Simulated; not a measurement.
# MnPtF6: the cost of one run

Computed with an electronic-structure code (DFT PBE+U, PAW, plane waves, scalar-relativistic; U − J = 3.9 eV on Mn d, unless a step's input says otherwise).

## 1. The structure to begin with

It takes space group R-3 (No. 148, trigonal). The conventional cell has a = 5.090 Å, b = 5.090 Å, c = 14.230 Å, α = 90.00°, β = 90.00°, γ = 120.00°. F (site symmetry 1) has 1 Pt at 1.90 Å and 1 Mn at 2.05 Å as nearest neighbours. Pt (site symmetry -3) is surrounded by 6 F at 1.90 Å. Mn (site symmetry -3) has 6 F at 2.05 Å as nearest neighbours.

Structure file:

```
CELL_PARAMETERS angstrom
2.54500 1.46936 4.74333
-2.54500 1.46936 4.74333
0.00000 -2.93871 4.74333
ATOMIC_POSITIONS crystal
F 0.35100 0.76100 0.12800
F 0.76100 0.12800 0.35100
F 0.12800 0.35100 0.76100
F 0.64900 0.23900 0.87200
F 0.23900 0.87200 0.64900
F 0.87200 0.64900 0.23900
Pt 0.00000 0.00000 0.00000
Mn 0.50000 0.50000 0.50000
```

Labels such as Mn8 number the atoms in the order of the input file.

Planned first: usual moment, plain SCF; no spin polarisation; spin on, no moments given (the program may seed its own), plain SCF. What is tried next depends on their ends.

“Plain SCF” means no search for lower states. 

Site moments are integrals over atomic spheres and don't add up to the total.

## 2. Usual moment, plain SCF

Input file input.yaml:

```yaml
crystal:
  lattice:
    - [2.54500015, 1.46935652, 4.74333]
    - [-2.54500015, 1.46935652, 4.74333]
    - [0.0, -2.93871304, 4.74333]
  atoms:
    - { symbol: F, position: [0.351, 0.761, 0.128] }
    - { symbol: F, position: [0.761, 0.128, 0.351] }
    - { symbol: F, position: [0.128, 0.351, 0.761] }
    - { symbol: F, position: [0.649, 0.239, 0.872] }
    - { symbol: F, position: [0.239, 0.872, 0.649] }
    - { symbol: F, position: [0.872, 0.649, 0.239] }
    - { symbol: Pt, position: [0.0, 0.0, 0.0] }
    - { symbol: Mn, position: [0.5, 0.5, 0.5], spin: 4.5 }
magnetization:
  spin_polarized: true
hamiltonian:
  xc: pbe
  pseudopotentials: { kind: paw }
  hubbard: { sites: [{ species: Mn, l: d, u_eff: 3.9 }] }
basis:
  ecutwfc: 420
kpoints:
  mp_grid: { grid: [5, 5, 5] }
scf:
  occupations: { method: gaussian, width: 0.02 }
  lower_state_search: "off"
output:
  forces: true
  stress: true
```

What time and memory should one allow on 2 threads of an Arm CPU, shared host?

About 11 s, with a peak of 0.58 GiB.
